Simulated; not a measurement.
S on an O site in ZnO

All numbers are calculated (PBE, no spin polarisation, no spin-orbit coupling; PAW set soft_2, 420 eV, k-mesh 2×2×2 shifted by half a step), not measured.

The relaxed host crystal (Kohn–Sham gap 0.74 eV):

```yaml
crystal:
  lattice:
    - [3.27939, 0.00000, 0.00000]
    - [-1.63969, 2.84003, 0.00000]
    - [0.00000, 0.00000, 5.29318]
  atoms:
    - { symbol: Zn, position: [0.66667, 0.33333, 0.50060] }
    - { symbol: Zn, position: [0.33333, 0.66667, 0.00060] }
    - { symbol: O, position: [0.66667, 0.33333, 0.87971] }
    - { symbol: O, position: [0.33333, 0.66667, 0.37971] }
```

Supercell of 36 atoms, rows of the matrix [[-1,-2,-1],[-1,1,-1],[2,1,-1]] times the cell vectors; S on an O site at (0.667, 0.333, 0.880) in fractions of the cell above. Atoms are relaxed at the host's cell.

Q: How does the lattice relax around the defect, and where do the electrons go?

A: Distances from the S atom (Å), by shell of the perfect crystal:

```csv
shell,perfect crystal,"relaxed, charge 0"
4 Zn,2.00,2.25 (2.24 to 2.26)
12 O,3.27 (3.25 to 3.28),3.33 (3.31 to 3.37)
1 Zn,3.29,3.33
```

```
charge  gap of the cell on the mesh (eV)           carriers
     0                              1.99  none in the bands
```

On this mesh the host's own supercell has a gap of 1.98 eV.

Formation energy of the neutral defect: 2.02 eV, taking atoms from and to the elements' standard states (no corrections for gases), so it belongs to those chemical potentials alone.

Caveats: semilocal functionals make gaps too small, which shifts levels too; small supercell, so energies and levels can be off by tenths of an eV; the atoms kept the symmetry of the start, so a distorted state could lie lower.

Sulfur replaces oxygen as an isovalent anion, so the neutral cell has no carriers in its bands. The main response is elastic: the larger S pushes its four Zn neighbours out from 2.00 to 2.25 Å, while the next O shell moves only from 3.27 to 3.33 Å. The Zn–S bonds nevertheless stay shorter than in zinc sulfide, which suggests that the surrounding oxide keeps them under compression.

The positive formation energy fits this misfit and the replacement of strong, more ionic Zn–O bonds by weaker Zn–S bonds. Because it is referred to the elements, it doesn't measure solubility against precipitation of zinc sulfide.

The almost unchanged gap, 1.99 against 1.98 eV, is at odds with the known narrowing of the ZnO gap by dilute sulfur, where S 3p states raise the valence-band edge. The likely cause is the shifted mesh, which misses the zone centre where both band edges lie; the comparison therefore doesn't show that sulfur leaves the fundamental gap intact.

Run times: 4 of the runs behind this (inputs of 4 to 36 atoms) took 1.6 to 32 s of wall time each, on 8 threads of Arm Neoverse V1. Among them: PBE single point (36 atoms), 4.7 s; PBE cell relaxation (4 atoms), 6.5 s; PBE relaxation (36 atoms), 32 s. Launch command: `dft run input.yaml --threads 8 --pin off --max-ram 16384MiB --backend cpu --events-out ev --progress --plain --runs-dir out`. Each time covers all that its run computed. The machines were shared with other jobs. The program was a development build.
